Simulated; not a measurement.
## CuPt under changes of volume

One of the cells (13.644 Å³/atom); the others are scaled copies at fixed shape and fractional positions:

```
Pt Cu
1.0
     1.36230    0.78652    4.24445
    -1.36230    0.78652    4.24445
     0.00000   -1.57305    4.24445
Pt Cu
1 1
Cartesian
  0.0000 0.0000 6.3667
  0.0000 0.0000 0.0000
```

The cell comes from a database or a generator and needn't be the stable form of this composition.

```yaml
Program: an electronic-structure code
Functional: r2SCAN
Potentials_or_basis: all-electron LAPW, scalar-relativistic
Cutoff: 288 eV (chosen from the basis error)
Basis_error_allowed: 0.001 eV/atom
k_mesh: 11 × 11 × 11
Occupations: fermi-dirac, width 0.05 eV
Spin: no spin polarisation
```

| volume (Å³/atom) | energy over the lowest point (meV/atom) | pressure (GPa) |
| --- | --- | --- |
| 12.825 | 35.46 | 15.2 |
| 13.098 | 14.60 | 9.4 |
| 13.371 | 3.16 | 4.2 |
| 13.644 | 0.00 | -0.4 |
| 13.916 | 4.20 | -4.4 |
| 14.189 | ? | ? |
| 14.462 | 31.26 | -11.2 |

What does the run at 14.189 Å³/atom give?

Energy over the lowest point 14.88 meV/atom; pressure -8.0 GPa.

Worked out: A Birch-Murnaghan fit of order 3 (a polynomial in V^(-2/3)) to the other rows has its minimum at 13.62 Å³/atom with B0 = V·E''(V) = 217 GPa and B' = 5.2 at fixed shape and positions, which overstates the stiffness. It gives 14.86 meV/atom at 14.189 Å³/atom, against the run's 14.88, and -dE/dV = -8.0 GPa, against -8.0.

Energies are extrapolated to zero smearing.

Time and hardware: 7 timed runs behind this (r2SCAN single point; inputs of 2 atoms) took 66 to 70 s of wall time each (median 69 s), on one thread of Arm Neoverse V1. Launch command: `dft run input.yaml --threads 1 --pin off --max-ram 3072MiB --backend cpu --events-out ev --progress --plain --runs-dir out`. The hosts were shared, so the times are rough. The program was a development build.
